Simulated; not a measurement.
SnSeS (P3m1) from a database structure, relaxed with r2SCAN+rVV10. Space group P3m1 (No. 156), trigonal; conventional cell a = 3.744 Å, c = 6.097 Å, 24.67 Å³ an atom. Sn has 3 S at 2.60 Å and 3 Se at 2.68 Å; Se has 3 Sn at 2.68 Å; S has 3 Sn at 2.60 Å.

The axes x, y and z are those of this cell:
```
CELL_PARAMETERS angstrom
3.74356 0.00000 0.00000
-1.87178 3.24202 0.00000
0.00000 0.00000 6.09684
ATOMIC_POSITIONS crystal
Sn 0.33333 0.66667 0.00783
Se 0.00000 0.00000 0.74672
S 0.66667 0.33333 0.24545
```

Unstrained: The PBE gap is indirect, 0.921 eV (k = (-0.094, 0.094, 0.229) to k = (0, 0.461, 0.336)), below the direct gap of 1.421 eV at Γ. With r2SCAN the valence top lies at k = (-0.094, 0.094, 0.229) and the conduction bottom at k = (0, 0.461, 0.336), 1.223 eV higher; the smallest vertical gap, at k = (0, 0.417, 1/4), is 1.780 eV. With HSE06 the valence top lies at k = (-0.094, 0.094, 0.229) and the conduction bottom at k = (0, 0.461, 0.336), 1.624 eV higher; the smallest vertical gap, at Γ, is 2.216 eV. Meshes: PBE 12×12×4, r2SCAN 12×12×4, HSE06 6×6×4. Strains are changes of length per length. After each strain the atoms were relaxed again with r2SCAN+rVV10 within the symmetry that the strain leaves, so tilts or polar shifts that break it weren't tested; points keep the names that they have in the unstrained zone. The values are computed, spin-unpolarised, and not measurements.

(1) Estimate what isotropic -0.59 % on every length does to the gap.

(2) Estimate what uniaxial +5.19 % along z, other directions held does to the gap.

(3) Apply biaxial -5.13 % in x and y, z held. How far does the gap move, against the unstrained cell?

(4) For epitaxial +4.23 % in the xy plane, how far does the free direction move, and what happens to the gap?

(5) Order the strained cells by their HSE06 gap, smallest first.
A. uniaxial +5.19 % along z, other directions held
B. biaxial -5.13 % in x and y, z held
C. epitaxial +4.23 % in the xy plane
D. isotropic -0.59 % on every length

Answers

(1) PBE: the gap goes from 0.921 to 0.882 eV (-0.039 eV); the edges go from (-0.094, 0.094, 0.229) → (0, 0.461, 0.336) to (-0.083, 0.083, 0.253) → (0, 0.458, 0.339). r2SCAN: the gap goes from 1.223 to 1.187 eV (-0.036 eV); the edges go from (-0.094, 0.094, 0.229) → (0, 0.461, 0.336) to (-0.083, 0.083, 0.253) → (0, 0.458, 0.339). HSE06: the gap goes from 1.624 to 1.585 eV (-0.039 eV); the edges go from (-0.094, 0.094, 0.229) → (0, 0.461, 0.336) to (-0.083, 0.083, 0.253) → (0, 0.458, 0.339).

(2) PBE: the gap goes from 0.921 to 0.927 eV (+0.006 eV); the edges go from (-0.094, 0.094, 0.229) → (0, 0.461, 0.336) to (-0.062, 0.062, 0.297) → (0, 0.479, 0.365). r2SCAN: the gap goes from 1.223 to 1.224 eV (+0.001 eV); the edges go from (-0.094, 0.094, 0.229) → (0, 0.461, 0.336) to (-0.062, 0.062, 0.297) → (0, 0.479, 0.365). HSE06: the gap goes from 1.624 to 1.632 eV (+0.008 eV); the edges go from (-0.094, 0.094, 0.229) → (0, 0.461, 0.336) to (-0.062, 0.062, 0.297) → (0, 0.479, 0.365).

(3) PBE: the gap goes from 0.921 to 0.458 eV (-0.463 eV); the edges go from (-0.094, 0.094, 0.229) → (0, 0.461, 0.336) to A → (0, 0.466, 3/8). r2SCAN: the gap goes from 1.223 to 0.774 eV (-0.449 eV); the edges go from (-0.094, 0.094, 0.229) → (0, 0.461, 0.336) to A → (0, 0.466, 3/8). HSE06: the gap goes from 1.624 to 1.156 eV (-0.468 eV); the edges go from (-0.094, 0.094, 0.229) → (0, 0.461, 0.336) to A → (0, 0.466, 3/8).

(4) The normal strain at zero normal stress is -4.14 %, 0.98 of the in-plane strain with the sign turned. PBE: the gap goes from 0.921 to 0.484 eV (-0.437 eV); the edges go from (-0.094, 0.094, 0.229) → (0, 0.461, 0.336) to Γ–K (0.11) → Γ. r2SCAN: the gap goes from 1.223 to 0.818 eV (-0.405 eV); the edges go from (-0.094, 0.094, 0.229) → (0, 0.461, 0.336) to Γ–K (0.11) → Γ. HSE06: the gap goes from 1.624 to 1.226 eV (-0.398 eV); the edges go from (-0.094, 0.094, 0.229) → (0, 0.461, 0.336) to Γ–K (0.11) → Γ.

(5) B (1.16 eV), C (1.23 eV), D (1.58 eV), A (1.63 eV).

Spin-orbit coupling is left out, which matters wherever the heavy atoms make up the band edges.

Where an edge lies off the special points, it is a point of the mesh or the k point where a search put PBE's edge or least direct gap, reused for the other functionals, whose own edges may lie a little apart.

Coordinates of k points refer to the reciprocal vectors of the primitive cell of the runs.

The meshes of the hybrids are coarse, so their gaps aren't converged to the digits shown.

Wall time of the runs with 3 atoms in the input: PBE single point (5 runs), 3.6 to 3.9 s each; r2SCAN single point (5 runs), 7.4 to 11 s each; HSE06 single point (5 runs), 58 to 85 s each. They ran on 4 threads of Arm Neoverse V1. Launch command: `dft run input.yaml --threads 4 --pin off --max-ram 4608MiB --backend cpu --events-out ev --progress --plain --runs-dir out`. The times give a sense of scale, and aren't a controlled comparison. The hosts were shared with other jobs. The program was a development build.
